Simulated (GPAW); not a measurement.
Runs of GPAW 26.7.0 on ScF3. Symmetry: Pm-3m, No. 221, cubic system. The conventional cell has a = 4.012 Å, b = 4.012 Å, c = 4.012 Å, α = 90.00°, β = 90.00°, γ = 90.00°. Around Sc (site symmetry m-3m) lie 6 F at 2.01 Å. Around F (site symmetry 4/mmm) lie 2 Sc at 2.01 Å. 

```tsv
task	level	potentials or basis	cell	smearing	optimizer	fmax	max steps	convergence	band path	gap on the mesh (eV)	pressure (GPa)	relaxed volume (Å³/atom)
single point	PBE	GPAW PAW data sets (gpaw-data 1.2.1), pw	as given	gaussian 0.015 eV	-	-	-	-	-	6.36	2.2	-
relaxation of cell and atoms	RPBE	the program's PAW data sets (release 1.2.1) made for this functional, pw	relaxed	fermi-dirac 0.05 eV	BFGS	0.02 eV/Å	60	density=1e-05 forces=0.0001	-	(b)	0.0	(a)
relaxation of cell and atoms	PBEsol	PAW data sets generated in the run's folder for this functional, pw	relaxed	fermi-dirac 0.05 eV	FIRE	0.02 eV/Å	40	density=1e-05 forces=0.0001	-	6.32	-0.2	16.09
single point	PBE	GPAW PAW data sets (gpaw-data 1.2.1), pw	as given	gaussian 0.027 eV	-	-	-	-	-	6.36	2.2	-
band structure	RPBE	the program's PAW data sets (release 1.2.1) made for this functional, pw	as given	fermi-dirac 0.05 eV	-	-	-	-	GXMGRX,MR	6.41	5.5	-
```

Alike in all rows: no spin polarisation; k mesh 7 × 7 × 7; cutoff (eV) 800.

Task: Estimate the missing entries.

Result: (a) 17.07; (b) 6.12.

Caveats: an odd mesh through Γ misses points on the zone boundary, where band edges often lie (some runs); the real-space grid changes only in steps as the cell moves (some runs).

Wall-clock times with 4 atoms in the input: PBE single point (2 runs), 33 s each; RPBE band structure, 1.9 min; RPBE cell relaxation, 1.9 min; PBEsol cell relaxation, 2.2 min. They ran on one thread of Arm Neoverse V2. The times give a sense of scale, and aren't a controlled comparison. The hosts were shared with other jobs.
